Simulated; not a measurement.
Computed with DFT PBE, scalar-relativistic, plane waves, PAW. All cells share a 420 eV cutoff and Γ-centred k meshes spaced about 0.3 Å⁻¹ or finer (0.25 for metals, 2π included). No spin polarisation in the final relaxations.

These are static total energies at zero pressure. All come from trial cells, and lower structures may exist.

Question: Order these relaxed structures of Sr₃SnO by energy, lowest first, with the energy over the lowest of them.
A.

Space group Pm-3m (No. 221). a = 5.173 Å, b = 5.173 Å, c = 5.173 Å, α = 90.00°, β = 90.00°, γ = 90.00°
```tsv
atom	site	symmetry	x	y	z
Sr	3d	4/mm.m	0.0000	0.5000	0.0000
Sn	1b	m-3m	0.5000	0.5000	0.5000
O	1a	m-3m	0.0000	0.0000	0.0000
```

B.

Space group P6_3/mmc (No. 194). a = 7.327 Å, b = 7.327 Å, c = 6.124 Å, α = 90.00°, β = 90.00°, γ = 120.00°
| atom | site | symmetry | x | y | z |
| --- | --- | --- | --- | --- | --- |
| Sr | 6h | mm2 | 0.6783 | 0.8391 | 0.2500 |
| Sn | 2d | -6m2 | 0.3333 | 0.6667 | 0.7500 |
| O | 2a | -3m. | 0.0000 | 0.0000 | 0.0000 |

Answer: A (0 meV/atom), B (33 meV/atom). Forms: A antiperovskite type, Pm-3m; B P6_3/mmc. Counting Sn or Sr atoms around O (for each partner element, those within 1.25 times its shortest distance or 1.15 times the sum of covalent radii, where it is the nearest in units of that sum or under 1.3): A has O 6; B has O 6.

With atoms moved at random, Pm-3m and P6_3/mmc came back. The Pm-3m cell has the structure into which a cell as deposited in COD relaxes. Some candidate types were left out of the draw beforehand, so a known form may be missing.

Run times: 5 of the runs behind this (PBE cell relaxation; inputs of 5 to 10 atoms) took 12 s to 2.5 min of wall time each (median 25 s), on one thread of Intel Xeon 6975P-C (Granite Rapids). Launch command: `dft run input.yaml --threads 1 --pin off --max-ram 2560MiB --backend cpu --events-out ev --progress --plain --runs-dir out`. The hosts were shared, and the program was a development build.
